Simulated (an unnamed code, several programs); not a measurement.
Al4C3 (R-3m) from a database of computed structures, relaxed with r2SCAN in the unnamed code (plane waves, PAW): space group R-3m (No. 166), trigonal; conventional cell a = 3.337 Å, c = 24.947 Å, 11.46 Å³ an atom. Al has 4 C at 1.96–2.16 Å; Al has 4 C at 1.91–2.17 Å; C has 5 Al at 1.91–2.16 Å; C has 6 Al at 2.17 Å. The cell was then scaled with its shape and fractional coordinates held, which makes it stiffer than a relaxed compression. No spin polarisation and no zero-point or thermal motion.

```
V (Å³/atom)  E (meV/atom)
     10.769         24.49
     11.113          5.83
     11.456          0.00
     12.144         20.09
```

Question: Pass a cubic E = c₀ + c₁u + c₂u² + c₃u³, with u = V − 11.370 Å³, through these points.

Answer: c₀ = 0.35, c₁ = -8.278, c₂ = 48.935, c₃ = -6.8425 (meV and Å³).

Question: Where is the minimum, and what bulk modulus follows?

Answer: dE/du = 0 at u = +0.086, so V₀ = 11.46 Å³. B = V₀ d²E/dV² = 11.46 × (2c₂ + 6c₃u) = 11.46 × 94.333 = 1081 meV/Å³, and 1 meV/Å³ is 0.16022 GPa: 173 GPa. A third-order Birch-Murnaghan fit to all five points gives 11.46 Å³ and 172 GPa.

Question: Predict the energy and the pressure at the withheld volume, 11.800 Å³.

Answer: With u = +0.430: E ≈ 5.29 meV and P = −dE/dV ≈ -4.81 GPa. The run gives 5.25 meV and, from its stress, -4.79 GPa.

Timing: 5 of the runs behind this (r2SCAN single point; inputs of 7 atoms) took 6.7 to 7.3 s of wall time each (median 6.8 s), on 2 threads of Arm Neoverse V2. Launch command: `dft run input.yaml --threads 2 --pin off --max-ram 3686MiB --backend cpu --events-out ev --progress --plain --runs-dir out`. The hosts were shared, so the times are rough. The unnamed code was a development build.
